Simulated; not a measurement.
**Al$_{2}$Ru: a faulty run and its cure**

Someone meant to compute Al$_{2}$Ru with r2SCAN, plane waves and PAW and wrote this input.

```yaml
crystal:
  lattice:
    - [-1.56042162, 1.56042162, 4.22180559]
    - [1.56042162, -1.56042162, 4.22180559]
    - [1.56042162, 1.56042162, -4.22180559]
  atoms:
    - { symbol: Al, position: [0.65920219, 0.65920219, 0.0] }
    - { symbol: Al, position: [0.34079781, 0.34079781, 0.0] }
    - { symbol: Ru, position: [0.0, 0.0, 0.0] }
basis:
  ecutwfc: 500
kpoints:
  mp_grid: { grid: [18, 18, 18] }
hamiltonian:
  xc: r2scan
scf:
  occupations: { method: gaussian, width: 0.1 }
  n_extra_bands: 0
output:
  forces: true
  stress: true
  eigenvalues: true
```

Command:

```bash
dft run input.yaml --threads 1 --pin off --max-ram 2560MiB --backend cpu --events-out ev --progress --plain --runs-dir out
```

The program printed:

```text
Error: inconsistent input (scf.n_extra_bands, scf.occupations.method): n_bands = 11 leaves no empty band above the 11 bands per channel that the deck's 22 electrons occupy, and the occupations search for the Fermi level (a smearing at a finite width, or tetrahedra): a level found among occupied bands alone can fill a metal as an insulator …
```

Question: What is the cause?
A. A charge on a gapped cell under fixed occupations
B. No empty bands beside a smearing
C. Plain mixing at a large step in a long cell
D. A relaxation cut at too few steps
E. Too few SCF iterations allowed

Answer: B. A smearing spreads electrons over states above the Fermi level, and these must be among the bands solved. The cure is more bands.

The change to the input:

```diff
 scf:
-  n_extra_bands: 0
```

With the mended input the run converges and gives a largest force of 0.018 eV/Å, a pressure of 0.12 GPa.

The mended run took 12 s on 1 thread of AMD EPYC 9R45 96-Core Processor (Zen 5), with other jobs on the host, peak memory 0.71 GiB.